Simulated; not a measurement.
The system is CoCl2.

```
CELL_PARAMETERS angstrom
3.54001 0.00000 0.00000
-1.77001 3.06574 0.00000
0.00000 0.00000 5.97251
ATOMIC_POSITIONS crystal
Co 0.00000 0.00000 0.00000
Cl 0.33333 0.66667 0.22174
Cl 0.66667 0.33333 0.77826
```

The cell comes from a database or a generator and needn't be the stable form of this composition.

Base run:

```yaml
Program: an electronic-structure code
Functional: PBE
Potentials_or_basis: built-in PAW
Cutoff: "420 eV (not typed: the program's choice for these potentials)"
k_mesh: 7 × 7 × 4
Occupations: fermi-dirac, width 0.05 eV
Spin: collinear spin, ferromagnetic start
Starting_moments: "[0.5, 0.0, 0.0] μB"
Fixed_moment: 0.5 μB
```

Its results: pressure -5.7 GPa; site moments Co +0.48; Cl +0.00 μB; largest force 0.833 eV/Å.

The run is repeated on the same cell with these changes: fixed moment from 0.5 μB to 2 μB; moments at the start from [0.5, 0.0, 0.0] to [2.0, 0.0, 0.0]. What comes out?

Pressure -2.5 GPa; site moments Co +1.80; Cl +0.07 μB; largest force 0.441 eV/Å.

Caveats: this functional lacks dispersion, which binds the layers, so the pressure and a relaxed spacing across them are unreliable; the total moment is fixed, so each spin has its own Fermi level; a cell with one magnetic atom can't hold antiferromagnetic order, which such compounds often take; the thresholds are loose for stress.

Cost: of two timed runs behind this (PBE single point; inputs of 3 atoms), the shorter needed 1.5 s of wall time and the longer 3.5 s, on 2 threads of Intel Xeon 6975P-C (Granite Rapids). Launch command: `dft run input.yaml --threads 2 --pin off --max-ram 5632MiB --backend cpu --events-out ev --progress --plain --runs-dir out`. The hosts were shared, and the program was a development build.
